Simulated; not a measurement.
SiS₂: enthalpy against pressure

SiS₂, I-42d, a = 5.500 Å, c = 8.608 Å. The structure is a COD entry; whether it is the stable form wasn't checked. The program: PBEsol, PAW, 420 eV, Γ-centred 6×6×6 mesh on 6 atoms, Gaussian smearing 0.02 eV; no spin polarisation. Cell and atoms are relaxed at each pressure, and no other structure is tried, so the rows at high pressure may lie past a change of phase. y is the enthalpy over the state at zero pressure; there V0 = 21.701 Å³/atom. The pressures are the targets, met within 0.03 GPa.

```tsv
P (GPa)	y (eV/atom)
-2.0	-0.2836
0.0	0.0000
2.0	0.2615
5.0	0.6258
10.0	1.1856
20.0	?
40.0	4.0284
```

Problem. Fit y = c1 P + c2 P² + c3 P³ to the other rows, say what c1 and c2 mean, and predict the missing value.

Solution. Least squares on the rows shown. y = 0.13525 P − 0.0019609 P² + 2.7436×10⁻⁵ P³. Since dH/dP = V, c1 is V0: 0.13525 eV/GPa × 160.2 = 21.667 Å³ against 21.701; c2 = −V0/(2B0) gives B0 = 34 GPa, where a Birch–Murnaghan fit to the volumes of the same runs (not shown) gives 25 GPa: a cubic over this range folds the higher terms into c2. Above P = −c2/(3 c3) = 24 GPa the cubic's slope, the volume, would rise with pressure, so the form fails there. At P = 20.0 the fit asked for gives 2.1401 eV/atom. The run gave 2.2073 eV/atom, so the fit is 0.0672 eV/atom too low, 1.6 % of the span of the series, against an rms of 0.0033 eV/atom on the fitted rows. With a term in P⁴ added, a fit to the same known rows predicts 2.2677 eV/atom, which misses by about as much or more on the other side: the known rows don't fix the higher terms.

The mesh isn't the same in all rows (6×6×6, 8×8×8).

Time and hardware: 12 of the runs behind this (inputs of 6 atoms) took 8.1 s to 1.8 min of wall time each (median 41 s), on 1 to 4 threads of Arm Neoverse V1 or Intel Xeon 6975P-C (Granite Rapids). Of these: PBEsol cell relaxation, 8.1 s on 4 threads. Launch command of the longest: `dft run input.yaml --threads 1 --pin off --max-ram 2560MiB --backend cpu --events-out ev --progress --plain --runs-dir out`. The hosts were shared, and the program was a development build.
